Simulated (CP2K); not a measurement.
Runs of CP2K 2026.2 on GaSe. It takes space group P6_3/mmc (No. 194, hexagonal). Conventional cell: a = 3.742 Å, b = 3.742 Å, c = 15.919 Å, α = 90.00°, β = 90.00°, γ = 120.00°. Se (site symmetry 3m) has 3 Ga at 2.48 Å as nearest neighbours. Ga (site symmetry 3m) has 1 Ga at 2.32 Å and 3 Se at 2.48 Å as nearest neighbours. 

```tsv
level	potentials or basis	smearing	EPS_DEFAULT	points a segment of the path (NPOINTS)	bands added on the path	CUTOFF of the grids	gap on the mesh (eV)	pressure (GPa)	largest force (eV/Å)
TB-mBJ	POTENTIAL_UZH Se GTH-PBE-q6, Ga GTH-PBE-q13; TZVP-MOLOPT-PBE-GTH basis	fermi-dirac 0.05 eV	1.0E-9	8	6	675 Ry	1.32	-	-
r2SCAN	POTENTIAL_UZH Se GTH-SCAN-q6, Ga GTH-SCAN-q13; TZVP-MOLOPT-SCAN-GTH basis	fermi-dirac 0.01 eV	1.0E-9	8	2	675 Ry	1.54	0.3	1.43
LDA	GTH_POTENTIALS Se GTH-PADE-q6, Ga GTH-PADE-q13; TZVP-MOLOPT-PBE-GTH basis	fermi-dirac 0.05 eV	1.0E-9	10	6	450 Ry	0.94	-1.4	1.15
PBEsol	POTENTIAL_UZH Se GTH-PBE-q6, Ga GTH-PBE-q13; TZVP-MOLOPT-PBE-GTH basis	fermi-dirac 0.05 eV	1.0E-10	6	2	450 Ry	(a)	(b)	1.28
```

Alike in all rows: task band structure; no spin polarisation; cell as given; k mesh 8 × 8 × 2.

Problem. Fill in the values left out.

Solution. (a) 1.03; (b) 1.4.

Caveats: the basis of atomic orbitals isn't converged, which shifts pressures, moduli and gaps; the potentials were made for another functional, which shifts forces and pressure (some runs); forces of over 1 eV/Å show positions far from the minimum, so gaps and moduli don't describe the material at rest (some runs); this is a model potential without an energy functional, so only levels have meaning (some runs); this functional lacks dispersion, which binds the layers, so the pressure and a relaxed spacing across them are unreliable (some runs).

A k mesh can miss the band edges, and the runs leave out spin-orbit coupling on Ga, Se.

Runs at the PBE level aren't shown here.

Wall-clock times with 8 atoms in the input: LDA band structure, 30 s; PBEsol band structure, 37 s; r2SCAN band structure, 88 s; TB-mBJ band structure, 2.3 min. They ran on 3 MPI ranks of Intel Xeon 6975P-C (Granite Rapids). Launch command: `OMP_NUM_THREADS=1 mpirun -n 3 cp2k.psmp -i gase_bands.inp -o gase_bands.out`. The times give a sense of scale, and aren't a controlled comparison. The hosts were shared, so the times are rough.
